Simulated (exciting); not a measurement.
# PdRh (R-3m) in exciting: equation of state

How stiff is PdRh in PBEsol, and what volume does it want? The cell is scaled to several volumes.

All numbers are computed with exciting sodium; they aren't measurements. Logs are shortened: lines on timing, memory, paths and dates and some standing lists are left out, and cuts for length are marked.

## 1. The structure

Symmetry: R-3m, No. 166, trigonal system. Conventional cell: a = 2.758 Å, b = 2.758 Å, c = 13.486 Å, α = 90.00°, β = 90.00°, γ = 120.00°. Pd (site symmetry -3m) has 6 Rh at 2.75 Å and 6 Pd at 2.76 Å as nearest neighbours. Rh (site symmetry -3m) is surrounded by 6 Pd at 2.75 Å and 6 Rh at 2.76 Å.

The cell comes from a database or a generator and needn't be the stable form of this composition.

## 2. Equation of state, PBEsol, 13.92 Å³/atom (volume scaled by 0.94)

input.xml

```xml
<input>
  <title>PdRh</title>
  <structure speciespath="./" tshift="false">
    <crystal scale="1">
      <basevect>2.553133053660 1.474052055773 8.321372303969</basevect>
      <basevect>-2.553133053660 1.474052055773 8.321372303969</basevect>
      <basevect>0.000000000000 -2.948104111736 8.321372303969</basevect>
    </crystal>
    <species speciesfile="Pd.xml" rmt="2.3">
      <atom coord="0.000000000000 0.000000000000 0.000000000000"/>
    </species>
    <species speciesfile="Rh.xml" rmt="2.3">
      <atom coord="0.500000000000 0.500000000000 0.500000000000"/>
    </species>
  </structure>
  <groundstate do="fromscratch" ngridk="11 11 11" rgkmax="9" gmaxvr="14" lmaxapw="10" lmaxmat="10" lmaxvr="8" xctype="GGA_PBE_SOL" stype="Fermi Dirac" swidth="0.00183747" nempty="18" ValenceRelativity="iora*" epsengy="1e-05" epspot="1e-05" maxscl="60" outputlevel="normal"/>
</input>
```

Potentials or basis: all-electron LAPW+lo, shipped species files, valence relativity iora*.

Run with:

```console
OMP_NUM_THREADS=1 exciting_smp
```

INFO.OUT:

```text
================================================================================
EXCITING SODIUM started
[... 10 lines left out ...]

 Lattice vectors (cartesian) :
      2.5531330537      1.4740520558      8.3213723040
     -2.5531330537      1.4740520558      8.3213723040
      0.0000000000     -2.9481041117      8.3213723040

 Reciprocal lattice vectors (cartesian) :
      1.2304852852      0.7104210106      0.2516886670
     -1.2304852852      0.7104210106      0.2516886670
      0.0000000000     -1.4208420212      0.2516886669

 Unit cell volume                           :     187.9024628391
 Brillouin zone volume                      :       1.3201009167

 Species :    1 (Pd)
     parameters loaded from                 :    Pd.xml
     name                                   :    palladium
     nuclear charge                         :     -46.00000000
     electronic charge                      :      46.00000000
     atomic mass                            :  193991.79260000
     muffin-tin radius                      :       2.30000000
     # of radial points in muffin-tin       :     350

     atomic positions (lattice) :
       1 :   0.00000000  0.00000000  0.00000000

 Species :    2 (Rh)
     parameters loaded from                 :    Rh.xml
     name                                   :    rhodium
     nuclear charge                         :     -45.00000000
     electronic charge                      :      45.00000000
     atomic mass                            :  187585.25100000
     muffin-tin radius                      :       2.30000000
     # of radial points in muffin-tin       :     400

     atomic positions (lattice) :
       1 :   0.50000000  0.50000000  0.50000000

 Total number of atoms per unit cell        :       2

 Spin treatment                             :    spin-unpolarised

 Number of Bravais lattice symmetries       :      12
 Number of crystal symmetries               :      12

 k-point grid                               :      11   11   11
 Total number of k-points                   :     146
 k-point set is reduced with crystal symmetries

 R^MT_min * |G+k|_max (rgkmax)              :       9.00000000
 Species with R^MT_min                      :       1 (Pd)
 Maximum |G+k| for APW functions            :       3.91304348
 Maximum |G| for potential and density      :      14.00000000

 G-vector grid sizes                        :      40    40    40
 Total number of G-vectors                  :    8635

 Maximum angular momentum used for
     APW functions                          :      10
     computing H and O matrix elements      :      10
     potential and density                  :       8
     inner part of muffin-tin               :       2

 Total nuclear charge                       :     -91.00000000
 Total electronic charge                    :      91.00000000
 Total core charge                          :      56.00000000
 Total valence charge                       :      35.00000000

 Number of empty states                     :      18
 Total number of valence states             :      36

 Maximum Hamiltonian size                   :     229
 Maximum number of plane-waves              :     203
 Total number of local-orbitals             :      26

 Exchange-correlation type                  :      22
     PBEsol, Phys. Rev. Lett. 100, 136406 (2008)
     Generalised gradient approximation (GGA)

 Smearing scheme                            :    Fermi-Dirac
 Smearing width                             :       0.00183747

 Using multisecant Broyden potential mixing
[... 6 lines left out ...]
* Groundstate module started                                                   *
********************************************************************************
 Output level for this task is set to normal

++++++++++++++++++++++++++++++++++++++++++++++++++++++++++++++++++++++++++++++++
[... 5 lines left out ...]
+ SCF iteration number :    1                                                  +
++++++++++++++++++++++++++++++++++++++++++++++++++++++++++++++++++++++++++++++++
 Total energy                               :     -9799.22437516
 _______________________________________________________________
 Fermi energy                               :         0.48154307
 Kinetic energy                             :     10267.63711424
 Coulomb energy                             :    -19789.36710286
 Exchange energy                            :      -271.98895623
 Correlation energy                         :        -5.50543031

 DOS at Fermi energy (states/Ha/cell)       :        73.93958015

 Electron charges :
     core                                   :        56.00000000
     core leakage                           :         0.00000027
     valence                                :        35.00000000
     interstitial                           :         4.01099567
     charge in muffin-tin spheres :
                  atom     1    Pd          :        42.74216142
                  atom     2    Rh          :        44.24684291
     total charge in muffin-tins            :        86.98900433
     total charge                           :        91.00000000
[... 518 lines left out ...]
 Electron charges :
     core                                   :        56.00000000
     core leakage                           :         0.00000026
     valence                                :        35.00000000
     interstitial                           :         3.49949400
     charge in muffin-tin spheres :
                  atom     1    Pd          :        44.33997192
                  atom     2    Rh          :        43.16053408
     total charge in muffin-tins            :        87.50050600
     total charge                           :        91.00000000

 RMS change in effective potential (target) :  0.788038E-09  ( 0.100000E-04)
 Absolute change in total energy   (target) :  0.381920E-06  ( 0.100000E-04)
 Charge distance                   (target) :  0.305768E-09  ( 0.100000E-04)

++++++++++++++++++++++++++++++++++++++++++++++++++++++++++++++++++++++++++++++++
| Convergency criteria checked for the last 2 iterations                       +
| Convergence targets achieved. Performing final SCF iteration                 +
++++++++++++++++++++++++++++++++++++++++++++++++++++++++++++++++++++++++++++++++
 Total energy                               :     -9827.51984231
 _______________________________________________________________
 Fermi energy                               :         0.41505273
 Kinetic energy                             :     10252.17641573
 Coulomb energy                             :    -19801.39695825
 Exchange energy                            :      -272.79302638
 Correlation energy                         :        -5.50627341

 DOS at Fermi energy (states/Ha/cell)       :       105.86757454

 Electron charges :
     core                                   :        56.00000000
     core leakage                           :         0.00000026
     valence                                :        35.00000000
     interstitial                           :         3.49949400
     charge in muffin-tin spheres :
                  atom     1    Pd          :        44.33997192
                  atom     2    Rh          :        43.16053408
     total charge in muffin-tins            :        87.50050600
     total charge                           :        91.00000000

++++++++++++++++++++++++++++++++++++++++++++++++++++++++++++++++++++++++++++++++
[... 7 lines left out ...]

--------------------------------------------------------------------------------
- CAUTION! Warnings have been written in file WARNING.OUT !                    -
--------------------------------------------------------------------------------
================================================================================
| EXCITING SODIUM stopped                                                      =
================================================================================
```

EVALCORE.OUT:

```text
Species :    1 (Pd), atom :    1
 n =  1, l =  0, k =  1 :   -886.6749594
 n =  2, l =  0, k =  1 :   -129.0769676
 n =  2, l =  1, k =  1 :   -119.7153966
 n =  2, l =  1, k =  2 :   -113.8625242
 n =  3, l =  0, k =  1 :   -22.91257774
 n =  3, l =  1, k =  1 :   -19.21815342
 n =  3, l =  1, k =  2 :   -18.19768938
 n =  3, l =  2, k =  2 :   -11.65138916
 n =  3, l =  2, k =  3 :   -11.44779239

Species :    2 (Rh), atom :    1
 n =  1, l =  0, k =  1 :   -845.1769898
 n =  2, l =  0, k =  1 :   -122.0498447
 n =  2, l =  1, k =  1 :   -112.9814009
 n =  2, l =  1, k =  2 :   -107.6714159
 n =  3, l =  0, k =  1 :   -21.35193254
 n =  3, l =  1, k =  1 :   -17.80312432
 n =  3, l =  1, k =  2 :   -16.88926978
 n =  3, l =  2, k =  2 :   -10.60144270
 n =  3, l =  2, k =  3 :   -10.42110050
```

Run time: 2.2 min. Hardware: 1 thread of Intel Xeon 6975P-C (Granite Rapids), shared host; peak memory 0.14 GiB.

What came out:

| Item | Value |
| --- | --- |
| Free energy | -267420.4690 eV |
| Band gap on the k mesh | none (metal or under the smearing width) |
| All electrons inside the program's atomic spheres | Pd 44.34; Rh 43.16 (radii Pd 2.3, Rh 2.3 bohr) |

Caveat: the log's total energy holds no entropy term; the free energy is that total less TS from the occupations.

## 3. Equation of state, PBEsol, 14.22 Å³/atom (volume scaled by 0.96)

input.xml, as its differences from that of step 2:

```diff
@@ -4,5 +4,5 @@
     <crystal scale="1">
-      <basevect>2.553133053660 1.474052055773 8.321372303969</basevect>
-      <basevect>-2.553133053660 1.474052055773 8.321372303969</basevect>
-      <basevect>0.000000000000 -2.948104111736 8.321372303969</basevect>
+      <basevect>2.571113456262 1.484433046086 8.379975448173</basevect>
+      <basevect>-2.571113456262 1.484433046086 8.379975448173</basevect>
+      <basevect>0.000000000000 -2.968866092361 8.379975448173</basevect>
     </crystal>
```

Potentials or basis: all-electron LAPW+lo, shipped species files, valence relativity iora*.

Run with:

```console
OMP_NUM_THREADS=1 exciting_smp
```

Run time: 2.1 min. Hardware: 1 thread of Intel Xeon 6975P-C (Granite Rapids), shared host; peak memory 0.14 GiB.

The run converged. Its results:

```yaml
Free_energy: -267420.4672 eV
Band_gap_on_the_k_mesh: none (metal or under the smearing width)
All_electrons_inside_the_program's_atomic_spheres: Pd 44.31; Rh 43.13 (radii Pd 2.3, Rh 2.3 bohr)
```

Caveat: the log's total energy holds no entropy term; the free energy is that total less TS from the occupations.

## 4. Equation of state, PBEsol, 14.51 Å³/atom (volume scaled by 0.98)

input.xml, as its differences from that of step 3:

```diff
@@ -4,5 +4,5 @@
     <crystal scale="1">
-      <basevect>2.571113456262 1.484433046086 8.379975448173</basevect>
-      <basevect>-2.571113456262 1.484433046086 8.379975448173</basevect>
-      <basevect>0.000000000000 -2.968866092361 8.379975448173</basevect>
+      <basevect>2.588845833633 1.494670839000 8.437770208737</basevect>
+      <basevect>-2.588845833633 1.494670839000 8.437770208737</basevect>
+      <basevect>0.000000000000 -2.989341677811 8.437770208737</basevect>
     </crystal>
```

Run with:

```console
OMP_NUM_THREADS=1 exciting_smp
```

Wall time 1.9 min (1 thread of Intel Xeon 6975P-C (Granite Rapids), shared host); peak memory 0.14 GiB.

It converged, with:

```yaml
Free_energy: -267420.4477 eV
Band_gap_on_the_k_mesh: none (metal or under the smearing width)
All_electrons_inside_the_program's_atomic_spheres: Pd 44.29; Rh 43.11 (radii Pd 2.3, Rh 2.3 bohr)
```

Caveat: the log's total energy holds no entropy term; the free energy is that total less TS from the occupations.

## 5. Equation of state, PBEsol, 14.81 Å³/atom

input.xml, as its differences from that of step 4:

```diff
@@ -4,5 +4,5 @@
     <crystal scale="1">
-      <basevect>2.588845833633 1.494670839000 8.437770208737</basevect>
-      <basevect>-2.588845833633 1.494670839000 8.437770208737</basevect>
-      <basevect>0.000000000000 -2.989341677811 8.437770208737</basevect>
+      <basevect>2.606338565764 1.504770272592 8.494783899007</basevect>
+      <basevect>-2.606338565764 1.504770272592 8.494783899007</basevect>
+      <basevect>0.000000000000 -3.009540545184 8.494783899007</basevect>
     </crystal>
```

Run with:

```console
OMP_NUM_THREADS=1 exciting_smp
```

Run time: 2.5 min. Hardware: 1 thread of Intel Xeon 6975P-C (Granite Rapids), shared host; peak memory 0.15 GiB.

The run converged. Its results:

```
Free energy                                       : -267420.4125 eV
Band gap on the k mesh                            : none (metal or under the smearing width)
All electrons inside the program's atomic spheres : Pd 44.27; Rh 43.08 (radii Pd 2.3, Rh 2.3 bohr)
```

Caveat: the log's total energy holds no entropy term; the free energy is that total less TS from the occupations.

## 6. Equation of state, PBEsol, 15.11 Å³/atom (volume scaled by 1.02)

input.xml, as its differences from that of step 5:

```diff
@@ -4,5 +4,5 @@
     <crystal scale="1">
-      <basevect>2.606338565764 1.504770272592 8.494783899007</basevect>
-      <basevect>-2.606338565764 1.504770272592 8.494783899007</basevect>
-      <basevect>0.000000000000 -3.009540545184 8.494783899007</basevect>
+      <basevect>2.623599589126 1.514735929070 8.551042385552</basevect>
+      <basevect>-2.623599589126 1.514735929070 8.551042385552</basevect>
+      <basevect>0.000000000000 -3.029471858141 8.551042385552</basevect>
     </crystal>
```

Potentials or basis: all-electron LAPW+lo, shipped species files, valence relativity iora*.

Run with:

```console
OMP_NUM_THREADS=1 exciting_smp
```

It took 2.3 min on 1 thread of Intel Xeon 6975P-C (Granite Rapids), shared host; peak memory 0.15 GiB.

The run converged. Its results:

* Free energy: -267420.3627 eV
* Band gap on the k mesh: none (metal or under the smearing width)
* All electrons inside the program's atomic spheres: Pd 44.25; Rh 43.06 (radii Pd 2.3, Rh 2.3 bohr)

Caveat: the log's total energy holds no entropy term; the free energy is that total less TS from the occupations.

## 7. Equation of state, PBEsol, 15.40 Å³/atom (volume scaled by 1.04)

input.xml, as its differences from that of step 6:

```diff
@@ -4,5 +4,5 @@
     <crystal scale="1">
-      <basevect>2.623599589126 1.514735929070 8.551042385552</basevect>
-      <basevect>-2.623599589126 1.514735929070 8.551042385552</basevect>
-      <basevect>0.000000000000 -3.029471858141 8.551042385552</basevect>
+      <basevect>2.640636427475 1.524572152348 8.606570190784</basevect>
+      <basevect>-2.640636427475 1.524572152348 8.606570190784</basevect>
+      <basevect>0.000000000000 -3.049144304507 8.606570190784</basevect>
     </crystal>
```

Run with:

```console
OMP_NUM_THREADS=1 exciting_smp
```

It took 2.3 min on 1 thread of Intel Xeon 6975P-C (Granite Rapids), shared host; peak memory 0.15 GiB.

It converged, with:

- Free energy: -267420.3025 eV
- Band gap on the k mesh: none (metal or under the smearing width)
- All electrons inside the program's atomic spheres: Pd 44.23; Rh 43.04 (radii Pd 2.3, Rh 2.3 bohr)

Caveat: the log's total energy holds no entropy term; the free energy is that total less TS from the occupations.

## 8. Equation of state, PBEsol, 15.70 Å³/atom (volume scaled by 1.06)

input.xml, as its differences from that of step 7:

```diff
@@ -4,5 +4,5 @@
     <crystal scale="1">
-      <basevect>2.640636427475 1.524572152348 8.606570190784</basevect>
-      <basevect>-2.640636427475 1.524572152348 8.606570190784</basevect>
-      <basevect>0.000000000000 -3.049144304507 8.606570190784</basevect>
+      <basevect>2.657456221141 1.534283064674 8.661390587056</basevect>
+      <basevect>-2.657456221141 1.534283064674 8.661390587056</basevect>
+      <basevect>0.000000000000 -3.068566129537 8.661390587056</basevect>
     </crystal>
```

Potentials or basis: all-electron LAPW+lo, shipped species files, valence relativity iora*.

Run with:

```console
OMP_NUM_THREADS=1 exciting_smp
```

INFO.OUT:

```text
================================================================================
EXCITING SODIUM started
[... 10 lines left out ...]

 Lattice vectors (cartesian) :
      2.6574562211      1.5342830647      8.6613905871
     -2.6574562211      1.5342830647      8.6613905871
      0.0000000000     -3.0685661295      8.6613905871

 Reciprocal lattice vectors (cartesian) :
      1.1821803982      0.6825321711      0.2418081810
     -1.1821803982      0.6825321711      0.2418081810
     -0.0000000000     -1.3650643421      0.2418081809

[... 646 lines left out ...]
++++++++++++++++++++++++++++++++++++++++++++++++++++++++++++++++++++++++++++++++
 Total energy                               :     -9827.51099767
 _______________________________________________________________
 Fermi energy                               :         0.33856244
 Kinetic energy                             :     10251.72761474
 Coulomb energy                             :    -19801.05028689
 Exchange energy                            :      -272.70205388
 Correlation energy                         :        -5.48627163

 DOS at Fermi energy (states/Ha/cell)       :       119.63053049

 Electron charges :
     core                                   :        56.00000000
     core leakage                           :         0.00000026
     valence                                :        35.00000000
     interstitial                           :         3.77284077
     charge in muffin-tin spheres :
                  atom     1    Pd          :        44.20831586
                  atom     2    Rh          :        43.01884337
     total charge in muffin-tins            :        87.22715923
     total charge                           :        91.00000000

++++++++++++++++++++++++++++++++++++++++++++++++++++++++++++++++++++++++++++++++
[... 7 lines left out ...]

--------------------------------------------------------------------------------
- CAUTION! Warnings have been written in file WARNING.OUT !                    -
--------------------------------------------------------------------------------
================================================================================
| EXCITING SODIUM stopped                                                      =
================================================================================
```

WARNINGS.OUT:

```text
Inversion symmetry is present. Consider using input%groundstate%solver%type = "inversionsymmetry"
```

Run time: 2.7 min. Hardware: 1 thread of Intel Xeon 6975P-C (Granite Rapids), shared host; peak memory 0.15 GiB.

Results:

```
Free energy                                       : -267420.2328 eV
Band gap on the k mesh                            : none (metal or under the smearing width)
All electrons inside the program's atomic spheres : Pd 44.21; Rh 43.02 (radii Pd 2.3, Rh 2.3 bohr)
```

Caveat: the log's total energy holds no entropy term; the free energy is that total less TS from the occupations.

## 9. Equation of state, PBEsol

Potentials or basis: all-electron LAPW+lo, shipped species files, valence relativity iora*.

This step only gathers the single runs of the series.

What came out:

| Quantity | Value |
| --- | --- |
| Equilibrium volume | 14.05 Å³/atom |
| Bulk modulus at fixed shape and positions | 259 GPa |
| Pressure derivative of the bulk modulus | 6.4 (rough: it moves with the points fitted) |

Energy against volume, from the lowest point:
```
volume (Å³/atom)  energy (meV/atom)
          13.922               0.00
          14.218               0.92
          14.515              10.66
          14.811              28.26
          15.107              53.15
          15.403              83.26
          15.699             118.11
```

Caveat: the cell was scaled at fixed shape and fractional positions, which overstates the stiffness of a crystal with free parameters, most of all of layers and chains.
